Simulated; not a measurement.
Be4Si2H2O9: what a change does to the field gradients

Base: a structure deposited in the COD, ions relaxed with PBE at fixed cell.

```
CELL_PARAMETERS angstrom
4.35675 -7.63400 0.00000
4.35675 7.63400 0.00000
0.00000 0.00000 4.56830
ATOMIC_POSITIONS crystal
Be 0.11807 0.22500 0.15570
Be 0.88193 0.77500 0.65570
Be 0.77500 0.88193 0.15570
Be 0.22500 0.11807 0.65570
Be 0.10612 0.54790 0.15046
Be 0.89388 0.45210 0.65046
Be 0.45210 0.89388 0.15046
Be 0.54790 0.10612 0.65046
Si 0.21167 0.43897 0.65195
Si 0.78833 0.56103 0.15195
Si 0.56103 0.78833 0.65195
Si 0.43897 0.21167 0.15195
H 0.80164 0.19836 0.43176
H 0.19836 0.80164 0.93176
H 0.13494 0.86506 0.44399
H 0.86506 0.13494 0.94399
O 0.16776 0.41611 0.00285
O 0.83224 0.58389 0.50285
O 0.58389 0.83224 0.00285
O 0.41611 0.16776 0.50285
O 0.16335 0.24897 0.50638
O 0.83665 0.75103 0.00638
O 0.75103 0.83665 0.50638
O 0.24897 0.16335 0.00638
O 0.08524 0.50489 0.50116
O 0.91476 0.49511 0.00116
O 0.49511 0.91476 0.50116
O 0.50489 0.08524 0.00116
O 0.41822 0.58178 0.58608
O 0.58178 0.41822 0.08608
O 0.24174 0.75826 0.08899
O 0.75826 0.24174 0.58899
O 0.90859 0.09141 0.10019
O 0.09141 0.90859 0.60019
```

Atoms are numbered from 1 in the order listed; like atoms form one site, named after its first atom.

The numbers come from a DFT calculation (PBE, plane waves and PAW, scalar-relativistic, 420 eV cutoff, Γ-centred 3×3×5 k-points, Fermi–Dirac smearing 0.02 eV).

Problem. Variant: x and y compressed by 2 %, ions relaxed. What happens to the gradients (10²¹ V/m²)?

Solution. 

```csv
site,atoms,V_zz base,η base,V_zz variant,η variant
Be1,"1, 2, 3, 4",-0.20,0.52,-0.22,0.49
Be5,"5, 6, 7, 8",-0.15,0.57,-0.16,0.59
Si,"9, 10, 11, 12",0.45,0.45,0.53,0.33
H13,"13, 14",3.87,0.08,3.68,0.08
H15,"15, 16",3.96,0.08,3.77,0.08
O17,"17, 18, 19, 20",-6.46,0.69,-6.46,0.75
O21,"21, 22, 23, 24",-6.27,0.80,-6.20,0.73
O25,"25, 26, 27, 28",-6.13,0.75,-5.98,0.73
O29,"29, 30",8.82,0.25,8.19,0.38
O31,"31, 32",11.36,0.59,10.91,0.51
O33,"33, 34",11.66,0.57,11.29,0.48
```

The largest change of V_zz is on O29, from 8.82 to 8.19. The whole tensor moves most on O33, by 1.12 along its most changed direction. In per cent, |V_zz| changes by -5 on H, -7 to 0 on O (all sites that start above 0.5).

For the variant: At this changed cell the PBE pressure is 5 GPa.

Of two timed runs behind this (inputs of 34 atoms), the shorter took 2.2 min of wall time and the longer 2.7 min, on one thread of Intel Xeon Platinum 8488C (Sapphire Rapids). Launch command: `dft run input.yaml --threads 1 --pin off --max-ram 3072MiB --backend cpu --events-out ev --progress --plain --runs-dir out`. The hosts were shared, and the program was a development build.
